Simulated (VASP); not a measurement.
A run of VASP 6.6.1:

File run.py:

```python
from ase.calculators.vasp import Vasp
from ase.dft.bandgap import bandgap
from ase.io import read

atoms = read('POSCAR')
calc = Vasp(
    directory='calc',
    xc='rpbe',
    pp='PBE',
    setups={'base': 'minimal', 'Br': '_GW', 'Li': '_GW'},
    prec='Accurate',
    encut=550,
    ediff=1e-06,
    ismear=0,
    sigma=0.02,
    lreal=False,
    lasph=True,
    nelm=100,
    algo='Normal',
    isif=2,
    lwave=False,
    lcharg=False,
    kpts=[8, 8, 8],
    gamma=True,
    nbands=11,
)
atoms.calc = calc

print('energy (eV):', atoms.get_potential_energy())
print('free energy (eV):', atoms.get_potential_energy(force_consistent=True))
print('forces (eV/A):')
print(atoms.get_forces())
print('stress (eV/A^3, Voigt):', atoms.get_stress())
print('Fermi level (eV):', calc.get_fermi_level())
gap, top, bottom = bandgap(calc)
print('band gap (eV):', gap, 'from (spin, k, band)', top, 'to', bottom)
```

POSCAR

```
LiBr
1.0
    0.0000000000      2.7506500000      2.7506500000
    2.7506500000      0.0000000000      2.7506500000
    2.7506500000      2.7506500000      0.0000000000
Br Li
1 1
Direct
    0.5000000000      0.5000000000      0.5000000000
    0.0000000000      0.0000000000      0.0000000000
```

Potentials or basis: VASP PAW PBE potentials, release 64 (Br_GW, Li_GW).

The run is started by

```sh
$ python run.py
```

Hardware: 1 thread of Intel(R) Xeon(R) Platinum 8559C (Emerald Rapids), on a shared host.

Question: Estimate the wall time of this run.

Answer: Wall time 12 s on 1 thread of Intel(R) Xeon(R) Platinum 8559C (Emerald Rapids), with other jobs on the host, peak memory 0.17 GiB. Counts: scf iterations 11, k points 29.
